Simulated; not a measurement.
**Cs2TiCl6, a database entry at a rescaled volume**

```
Ti Cs Cl
1.0
     0.00000    5.17944    5.17944
     5.17944    0.00000    5.17944
     5.17944    5.17944    0.00000
Ti Cs Cl
1 2 6
Direct
  0.00000 0.00000 0.00000
  0.25000 0.25000 0.25000
  0.75000 0.75000 0.75000
  0.77000 0.23000 0.23000
  0.23000 0.77000 0.23000
  0.23000 0.77000 0.77000
  0.77000 0.23000 0.77000
  0.23000 0.23000 0.77000
  0.77000 0.77000 0.23000
```

Method: PBE, no spin polarisation; PAW, plane waves to 420 eV, 5×5×5 Γ-centred mesh, fermi-dirac occupations (width 0.1 eV), atoms fixed.

(1) Where is the largest force?

(2) Metal or insulator? Give the gap.

(3) What do density and ELF say about some of the short contacts?

(4) What is the character of the valence top and the conduction bottom?

Origin: a database entry at a rescaled volume.

## Answers

(1) The largest is on Cl6 (and as large on other atoms): 0.24 eV/Å, components (0.24, 0.00, 0.00). It makes 0° with the line to a nearest neighbour, Ti1 at 2.38 Å, pointing towards it.

(2) The gap is 2.17 eV, indirect (the least direct gap found is 2.19 eV). A semilocal functional usually gives too small a gap.

(3) Ti–Cl at 2.38 Å: least valence density 0.47 e/Å³ and ELF 0.25 there. Cs–Cl at 3.67 Å: least valence density 0.05 e/Å³ and ELF 0.03 there, a closed-shell (ionic or weak) contact. Both are smooth PAW fields, read partly inside the augmentation spheres.

(4) Within 0.7 eV of the edges, the states project mainly on Cl p (98 %) below the gap and on Ti d (80 %) and Cl p (17 %) above it.

Run time: the run behind this (9 atoms in its input) needed 64 s of wall time on one thread (processor not recorded). The program was a development build.
